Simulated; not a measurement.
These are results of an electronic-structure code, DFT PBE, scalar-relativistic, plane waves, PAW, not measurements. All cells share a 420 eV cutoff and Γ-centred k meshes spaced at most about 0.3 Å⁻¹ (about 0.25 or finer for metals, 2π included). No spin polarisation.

Temperature and zero-point effects are left out.

Question: Order these relaxed structures of In3SbTe2 by energy, lowest first, with the energy over the lowest of them.
A.

```
CELL_PARAMETERS angstrom
4.42034 0.00000 0.00000
-2.21017 3.82813 0.00000
0.00000 0.00000 10.71825
ATOMIC_POSITIONS crystal
In 0.00000 0.00000 0.50000
In 0.33333 0.66667 0.15510
In 0.66667 0.33333 0.84490
Sb 0.00000 0.00000 0.00000
Te 0.33333 0.66667 0.67047
Te 0.66667 0.33333 0.32953
```

B.

```
CELL_PARAMETERS angstrom
7.18897 0.00000 0.00000
-3.59449 6.22583 0.00000
0.00000 0.00000 4.52422
ATOMIC_POSITIONS crystal
In 0.50000 0.00000 0.50000
In 0.00000 0.50000 0.50000
In 0.50000 0.50000 0.50000
Sb 0.00000 0.00000 0.50000
Te 0.33333 0.66667 0.00000
Te 0.66667 0.33333 0.00000
```

Answer: A (0 meV/atom), B (325 meV/atom). Forms: A P-3m1; B P6/mmm. Counting Sb or Te atoms around In (for each partner element, those within 1.25 times its shortest distance or 1.15 times the sum of covalent radii, where it is the nearest in units of that sum or under 1.3; a plus sign parts groups by distance over the sum of covalent radii): A has In 6; B has In 4+2. Origin: A, reached from a Materials Project cell; B, invented. The lowest form computed isn't among them: it has space group Immm (No. 71), 30.2 Å³/atom, is reached from a Materials Project cell and lies 7 meV/atom below the best shown.

These runs have no spin–orbit coupling, which can matter for Sb and Te. Cells relaxed within their symmetry can be saddle points. Some candidate types were left out of the draw beforehand, so a known form may be missing.
